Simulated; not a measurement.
## Yb4MnCu15Ag4: what a change of hamiltonian.xc does

Computed with a plane-wave PAW code (scalar-relativistic, PAW set soft_2): PBEsol, collinear spin, 420 eV cutoff, k-mesh 3×3×3. These are the settings of the reference run.

Cell:

```
cell
1.0
     0.0000   -7.0130    0.0000
     7.0130    0.0000    0.0000
     0.0000    0.0000    7.0130
Ag Mn Cu Yb
4 1 15 4
Direct
  0.2477 0.7513 0.2513
  0.7513 0.2477 0.2513
  0.2510 0.2510 0.7510
  0.7513 0.7513 0.7477
  0.8753 0.8753 0.3753
  0.3761 0.3761 0.3749
  0.8749 0.3761 0.8761
  0.3761 0.8749 0.8761
  0.1247 0.8746 0.6247
  0.6232 0.3754 0.6250
  0.1250 0.3754 0.1232
  0.6240 0.8777 0.1240
  0.8746 0.1247 0.6247
  0.3754 0.6232 0.6250
  0.8777 0.6240 0.1240
  0.3754 0.1250 0.1232
  0.1247 0.1247 0.3746
  0.6240 0.6240 0.3777
  0.1250 0.6232 0.8754
  0.6232 0.1250 0.8754
  0.4957 0.0009 0.5009
  0.0009 0.4957 0.5009
  0.5021 0.5021 0.0021
  0.0009 0.0009 0.9957
```

The reference run of this cell is solved again as a single point with these keys changed:

| key | reference run | changed run |
| --- | --- | --- |
| hamiltonian.xc | pbesol | rpbe |

**Question.** How does the changed run end?

**Answer.** 

| quantity | reference run | changed run |
| --- | --- | --- |
| largest force (eV/Å) | 0.01 | 0.04 |
| gap on the mesh (eV) | 0.00 | 0.00 |
| moment of the cell (μB) | 2.65 | 2.63 |

The Hamiltonian isn't the same, so energies aren't compared. It took 33 iterations.

Caveats: the reference run: 4f shell without a U, which puts 4f levels too near the Fermi level; the reference run: open f or d shells may hold a state above the lowest; a single point, atoms not relaxed again.

Run times: 4 timed runs behind this (inputs of 6 to 24 atoms) took 12 s to 4.1 min of wall time each, on 8 threads of Arm Neoverse V2. For example: PBEsol single point (24 atoms), 12 s; PBEsol cell relaxation (6 atoms), 19 s; PBEsol relaxation (24 atoms), 4.1 min. Launch command: `dft run input.yaml --threads 8 --pin off --max-ram 14336MiB --backend cpu --events-out ev --progress --plain --runs-dir out`. This isn't a like-for-like benchmark. The hosts were shared, and the program was a development build.
